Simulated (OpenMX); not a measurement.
# GaS2 in OpenMX: reference runs

Aim: a first look at GaS2 with PBE, on the cell as given.

Everything below comes from runs of OpenMX 3.8.5. Logs are shortened: lines on timing, memory, paths and dates and some standing lists are left out, and cuts for length are marked.

### 1 The cell of the first run

The cell holds a slab with vacuum, 6 atoms: a = 3.673 Å, b = 5.346 Å, c = 20.571 Å, α = 90.00°, β = 90.00°, γ = 90.00°.

### 2 Single point, PBE (the (0 1 0) slab of Ga2S3, cut from the database cell, not relaxed)

GaS2.dat reads:

```
System.CurrrentDirectory             ./
System.Name                          GaS2
DATA.PATH                            ./DFT_DATA13
level.of.stdout                      1
level.of.fileout                     1
Species.Number                       3
<Definition.of.Atomic.Species
  S   S7.0-s2p2d1f1          S_PBE13
  Ga  Ga7.0-s3p2d2           Ga_PBE13
  E   H7.0-s2p1              E
Definition.of.Atomic.Species>

Atoms.Number                         8
Atoms.SpeciesAndCoordinates.Unit     FRAC
<Atoms.SpeciesAndCoordinates
    1  S     0.5000000000    0.7518200300    0.3645976768   3.000  3.000
    2  Ga    0.5000000000    0.5073656600    0.4507434133   6.500  6.500
    3  S     0.0000000000    0.2417238300    0.4543709498   3.000  3.000
    4  S     0.5000000000    0.7417238300    0.5456290502   3.000  3.000
    5  Ga    0.0000000000    0.0073656600    0.5492565867   6.500  6.500
    6  S     0.0000000000    0.2518200300    0.6354023232   3.000  3.000
    7  E     0.0000000000    0.2518200300    0.7423509751   0.000  0.000
    8  E     0.5000000000    0.7518200300    0.2576490249   0.000  0.000
Atoms.SpeciesAndCoordinates>

Atoms.UnitVectors.Unit               Ang
<Atoms.UnitVectors
     3.6726755200    0.0000000000    0.0000000000
     0.0000000000    5.3461049200    0.0000000000
     0.0000000000    0.0000000000   20.5706192800
Atoms.UnitVectors>

scf.XcType                           GGA-PBE
scf.SpinPolarization                 off
scf.ElectronicTemperature            580.226
scf.energycutoff                     500.0
scf.maxIter                          100
scf.EigenvalueSolver                 band
scf.Kgrid                            7 5 1
scf.Mixing.Type                      rmm-diisk
scf.Init.Mixing.Weight               0.05
scf.Min.Mixing.Weight                0.001
scf.Max.Mixing.Weight                0.3
scf.Mixing.History                   25
scf.Mixing.StartPulay                8
scf.criterion                        1.0e-8
MD.Type                              nomd
```

Potentials or basis: OpenMX 2013 PBE set, S7.0-s2p2d1f1, Ga7.0-s3p2d2, grid cutoff 500 Ry.

Launch:

```
openmx GaS2.dat -nt 1 > GaS2.std
```

GaS2.out:

```text
Required cutoff energy (Ryd) for 3D-grids = 500.0000
      Used cutoff energy (Ryd) for 3D-grids = 491.9592, 501.2935, 512.0630
  Num. of grids of a-, b-, and c-axes = 49, 72, 280

  Num.Grid1.    49
  Num.Grid2.    72
  Num.Grid3.   280

  Cell_Volume =   2725.611240825190 (Bohr^3)
  GridVol     =      0.002759162659 (Bohr^3)
  Cell vectors (bohr) of the grid cell (gtv)
    gtv_a =  0.141639803628,  0.000000000000,  0.000000000000
    gtv_b =  0.000000000000,  0.140314908403,  0.000000000000
    gtv_c =  0.000000000000,  0.000000000000,  0.138831549481
    |gtv_a| =  0.141639803628
    |gtv_b| =  0.140314908403
    |gtv_c| =  0.138831549481

***********************************************************

***********************************************************
                  SCF history at MD= 1
***********************************************************

   SCF=   1  NormRD=  1.000000000000  Uele= -26.287543984509
   SCF=   2  NormRD=  2.208338895056  Uele= -26.617680685367
   SCF=   3  NormRD=  2.186084303359  Uele= -26.630443482913
   SCF=   4  NormRD=  1.410442761835  Uele= -27.077830780736
   SCF=   5  NormRD=  0.934460249939  Uele= -27.374004517056
   SCF=   6  NormRD=  0.643009977345  Uele= -27.573544113687
   SCF=   7  NormRD=  0.459485631391  Uele= -27.710995601168
   SCF=   8  NormRD=  0.338944061280  Uele= -27.808343171388
   SCF=   9  NormRD=  0.065448019222  Uele= -28.220092906109
   SCF=  10  NormRD=  0.767914928978  Uele= -28.242605751271
[... 5 lines left out ...]
   SCF=  16  NormRD=  0.000716325958  Uele= -28.322230795667
   SCF=  17  NormRD=  0.000046783547  Uele= -28.322123364496
   SCF=  18  NormRD=  0.000048830087  Uele= -28.322158956395
   SCF=  19  NormRD=  0.000010444159  Uele= -28.322157315967
   SCF=  20  NormRD=  0.000004207473  Uele= -28.322153189014
   SCF=  21  NormRD=  0.000000612331  Uele= -28.322153584719
   SCF=  22  NormRD=  0.000000182289  Uele= -28.322153488173
   SCF=  23  NormRD=  0.000000054176  Uele= -28.322153519469
   SCF=  24  NormRD=  0.000000021920  Uele= -28.322153542781
   SCF=  25  NormRD=  0.000000005617  Uele= -28.322153542702

***********************************************************
        Total energy (Hartree) at MD = 1
***********************************************************

  Uele.        -28.322153542702

  Ukin.        188.305580381604
  UH0.       -1236.375834477909
  UH1.           0.033308517762
  Una.         -56.642143698847
  Unl.        -117.395543530409
  Uxc0.        -21.071599637489
  Uxc1.        -21.071599637489
  Ucore.      1068.384047188043
  Uhub.          0.000000000000
  Ucs.           0.000000000000
  Uzs.           0.000000000000
  Uzo.           0.000000000000
  Uef.           0.000000000000
  UvdW           0.000000000000
  Utot.       -195.833784894734

  Note:
[... 19 lines left out ...]
  (see also PRB 72, 045121(2005) for the energy contributions)

  Chemical potential (Hartree)      -0.241222455757

***********************************************************
           Eigenvalues (Hartree) of SCF KS-eq.
***********************************************************

   Chemical Potential (Hatree) =  -0.24122245575701
   Number of States            =  49.99999999999994
   Eigenvalues
              Up-spin           Down-spin

   kloop=0
   k1=  -0.42857 k2=  -0.40000 k3=   0.00000

    1   -0.79082914645386  -0.79082914645386
    2   -0.79062282287573  -0.79062282287573
    3   -0.78516228837814  -0.78516228837814
    4   -0.78501622482151  -0.78501622482151
    5   -0.78105016940176  -0.78105016940176
    6   -0.78104496019202  -0.78104496019202
[... 24 lines left out ...]
   31    0.00068374763863   0.00068374763863
   32    0.01559607340557   0.01559607340557
   [... 96 higher levels ...]
[... 6 lines left out ...]
    3   -0.78514239023836  -0.78514239023836
    4   -0.78475803725071  -0.78475803725071
    5   -0.78092350493278  -0.78092350493278
    6   -0.78088719758710  -0.78088719758710
[... 24 lines left out ...]
   31    0.00358176056358   0.00358176056358
   32    0.02709558387048   0.02709558387048
   [... 96 higher levels ...]

   [... 15 further k-points ...]

   kloop=17
   k1=   0.00000 k2=  -0.00000 k3=   0.00000

    1   -0.79074935836472  -0.79074935836472
    2   -0.78736028687349  -0.78736028687349
    3   -0.78623922879448  -0.78623922879448
    4   -0.78219808544458  -0.78219808544458
    5   -0.78146972157042  -0.78146972157042
    6   -0.78108068809685  -0.78108068809685
[... 24 lines left out ...]
   31   -0.03528457687576  -0.03528457687576
   32   -0.01675615938018  -0.01675615938018
   [... 96 higher levels ...]

***********************************************************
                   Mulliken populations
***********************************************************

  Total spin moment (muB)   0.000000000

                    Up spin      Down spin     Sum           Diff
      1    S      3.053007405  3.053007405   6.106014810   0.000000000
      2   Ga      6.455026580  6.455026580  12.910053159   0.000000000
      3    S      2.986083362  2.986083362   5.972166725   0.000000000
      4    S      2.986095794  2.986095794   5.972191589   0.000000000
      5   Ga      6.455020630  6.455020630  12.910041260   0.000000000
      6    S      3.053008729  3.053008729   6.106017458   0.000000000
      7    E      0.005878645  0.005878645   0.011757290   0.000000000
      8    E      0.005878855  0.005878855   0.011757710   0.000000000

 Sum of MulP: up   =    25.00000 down          =    25.00000
              total=    50.00000 ideal(neutral)=    50.00000

  Decomposed Mulliken populations

    1    S          Up spin      Down spin     Sum           Diff
            multiple
  s           0    0.957293640  0.957293640   1.914587281   0.000000000
   sum over m      0.957293640  0.957293640   1.914587281   0.000000000
  s           1   -0.007986387 -0.007986387  -0.015972773   0.000000000
   sum over m     -0.007986387 -0.007986387  -0.015972773   0.000000000
   sum over m+mul  0.949307254  0.949307254   1.898614508   0.000000000
  px          0    0.621094753  0.621094753   1.242189505   0.000000000
  py          0    0.754540332  0.754540332   1.509080663   0.000000000
  pz          0    0.727238204  0.727238204   1.454476407   0.000000000
   sum over m      2.102873288  2.102873288   4.205746576   0.000000000
  px          1   -0.004372227 -0.004372227  -0.008744454   0.000000000
  py          1   -0.002262890 -0.002262890  -0.004525779   0.000000000
  pz          1   -0.006979115 -0.006979115  -0.013958230   0.000000000
   sum over m     -0.013614231 -0.013614231  -0.027228463   0.000000000
   sum over m+mul  2.089259057  2.089259057   4.178518113   0.000000000
  d3z^2-r^2   0    0.007877327  0.007877327   0.015754654   0.000000000
  dx^2-y^2    0    0.004181115  0.004181115   0.008362230   0.000000000
  dxy         0    0.002517400  0.002517400   0.005034799   0.000000000
  dxz         0    0.003458058  0.003458058   0.006916116   0.000000000
  dyz         0    0.013057239  0.013057239   0.026114478   0.000000000
   sum over m      0.031091139  0.031091139   0.062182277   0.000000000
   sum over m+mul  0.031091139  0.031091139   0.062182277   0.000000000
  f5z^2-3r^2  0   -0.005101387 -0.005101387  -0.010202774   0.000000000
  f5xz^2-xr^2 0   -0.001961608 -0.001961608  -0.003923216   0.000000000
  f5yz^2-yr^2 0   -0.003754697 -0.003754697  -0.007509395   0.000000000
  fzx^2-zy^2  0   -0.002213400 -0.002213400  -0.004426799   0.000000000
  fxyz        0   -0.003322136 -0.003322136  -0.006644272   0.000000000
  fx^3-3*xy^2 0   -0.001136873 -0.001136873  -0.002273746   0.000000000
  f3yx^2-y^3  0    0.000840057  0.000840057   0.001680114   0.000000000
   sum over m     -0.016650044 -0.016650044  -0.033300088   0.000000000
   sum over m+mul -0.016650044 -0.016650044  -0.033300088   0.000000000
[... 164 lines left out ...]
    7    E          Up spin      Down spin     Sum           Diff
            multiple
  s           0    0.004197514  0.004197514   0.008395028   0.000000000
   sum over m      0.004197514  0.004197514   0.008395028   0.000000000
  s           1    0.001940072  0.001940072   0.003880144   0.000000000
   sum over m      0.001940072  0.001940072   0.003880144   0.000000000
   sum over m+mul  0.006137586  0.006137586   0.012275171   0.000000000
  px          0    0.001021491  0.001021491   0.002042982   0.000000000
  py          0    0.000000052  0.000000052   0.000000104   0.000000000
  pz          0   -0.001280484 -0.001280484  -0.002560968   0.000000000
   sum over m     -0.000258941 -0.000258941  -0.000517881   0.000000000
   sum over m+mul -0.000258941 -0.000258941  -0.000517881   0.000000000

    8    E          Up spin      Down spin     Sum           Diff
            multiple
  s           0    0.004197567  0.004197567   0.008395135   0.000000000
   sum over m      0.004197567  0.004197567   0.008395135   0.000000000
  s           1    0.001940109  0.001940109   0.003880217   0.000000000
   sum over m      0.001940109  0.001940109   0.003880217   0.000000000
   sum over m+mul  0.006137676  0.006137676   0.012275352   0.000000000
  px          0    0.001021542  0.001021542   0.002043083   0.000000000
  py          0    0.000000060  0.000000060   0.000000120   0.000000000
  pz          0   -0.001280423 -0.001280423  -0.002560845   0.000000000
   sum over m     -0.000258821 -0.000258821  -0.000517642   0.000000000
   sum over m+mul -0.000258821 -0.000258821  -0.000517642   0.000000000

***********************************************************
       xyz-coordinates (Ang) and forces (Hartree/Bohr)
***********************************************************

<coordinates.forces
  8
    1     S     1.83634   4.01931   7.50000  -0.000000001023  0.005452349857 -0.009811799731
    2    Ga     1.83634   2.71243   9.27207   0.000000000250  0.001608706583 -0.000343905170
    3     S     0.00000   1.29228   9.34669   0.000000000657 -0.007837276593 -0.016508922571
    4     S     1.83634   3.96533  11.22393   0.000000000653 -0.007859097897  0.016519583450
    5    Ga     0.00000   0.03938  11.29855   0.000000000253  0.001366772596  0.000401798182
    6     S     0.00000   1.34626  13.07062  -0.000000001023  0.005453086639  0.009811102441
    7     E     0.00000   1.34626  15.27062   0.000000000133  0.000525746137 -0.000138104755
    8     E     1.83634   4.01931   5.30000   0.000000000133  0.000525859440  0.000138091279
coordinates.forces>

***********************************************************
       Fractional coordinates of the final structure
***********************************************************

     1      S     0.50000000000000   0.75182003000000   0.36459767680000
     2     Ga     0.50000000000000   0.50736566000000   0.45074341330000
     3      S     0.00000000000000   0.24172383000000   0.45437094980000
     4      S     0.50000000000000   0.74172383000000   0.54562905020000
     5     Ga     0.00000000000000   0.00736566000000   0.54925658670000
     6      S     0.00000000000000   0.25182003000000   0.63540232320000
     7      E     0.00000000000000   0.25182003000000   0.74235097510000
     8      E     0.50000000000000   0.75182003000000   0.25764902490000
```

It took 4.9 min on 1 thread of Intel Xeon Platinum 8488C (Sapphire Rapids), shared host; peak memory 2.6 GiB.

What came out:

```yaml
Band_gap_on_the_k_mesh: none (metal or under the smearing width)
Mulliken_charges: S -0.11, +0.03; Ga +0.09 e
Work_function: 6.82 eV
```

Caveat: Mulliken charges move with the basis; the real-space grid is too coarse here: the forces don't sum to zero and aren't listed, and the energy moves when atoms move against the grid; the basis of atomic orbitals isn't converged, which shifts pressures, moduli and gaps.
